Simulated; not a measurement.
# Defects and dopants in EuZn2P2

Calculated with a plane-wave PAW code (scalar-relativistic, PAW set soft_2), not measured. The host crystal, relaxed (Kohn–Sham gap 0.00 eV):

```
Eu P Zn
1.0
     4.01936    0.00000    0.00000
    -2.00968    3.48087    0.00000
     0.00000    0.00000    6.72334
Eu P Zn
1 2 2
Direct
  0.00000 0.00000 0.00000
  0.66667 0.33333 0.73496
  0.33333 0.66667 0.26504
  0.66667 0.33333 0.36420
  0.33333 0.66667 0.63580
```

Atoms are relaxed in small periodic supercells at the host's cell. Formation energies are those of the neutral defect, with atoms from and to the elements' standard states and no corrections; they are left out where an element with a U changes, an open 4f shell is known to end too high at times, atoms moved far or the cell holds a carrier in a band. Distances are those to the atoms of the nearest element, out to 1.25 times the shortest (mean and range); atoms of other elements can lie among them. They are left out where the atom moved off its site or the cell is too small to hold the shell. Moments under 0.05 μB aren't shown.

```csv
defect,method,host atoms,formation energy (eV),moment on the added atom (μB),"nearest element, host → defect (Å)",notes
Eu on a Zn site + Zn on an Eu site,PBEsol,20,–,–,–,b c d
Lu on a Zn site,PBEsol,20,-0.70,0.06,4 P: 2.43 (2.41 to 2.49) → 2.53 (2.52 to 2.54),d
P vacancy,PBEsol,20,2.71,–,4 Zn: 2.43 (2.41 to 2.49) → 2.27 (2.13 to 2.31),d
Eu vacancy,PBEsol,20,3.72,–,6 P: 2.93 → 2.95,a
```

Notes: a, atoms kept the symmetry of the start, so a distorted state could lie lower; b, atoms moved by 0.8 Å or more, so the name tells the start and not the end, and no energy is given; c, most atoms moved far, the host may distort by itself; d, one start alone.

Among the PBEsol rows the formation energy rises in the order Lu on a Zn site (-0.70), P vacancy (2.71), Eu vacancy (3.72).

Caveats: 4f shell without a U, which puts 4f levels too near the Fermi level; open f or d shells may hold a state above the lowest; small cells.

Wall-clock times, where recorded: PBEsol single point (4 runs, 20 atoms), 17 to 20 s each; PBEsol cell relaxation (4 runs, 5 atoms), 27 to 34 s each; PBEsol relaxation (4 runs, 19 to 20 atoms), 50 s to 13 min each. They ran on 8 threads of various Arm Neoverse and Intel Xeon processors. Launch command: `dft run input.yaml --threads 8 --pin off --max-ram 14336MiB --backend cpu --events-out ev --progress --plain --runs-dir out`. Each time covers all that its run computed. The machines were shared with other jobs. The program was a development build.
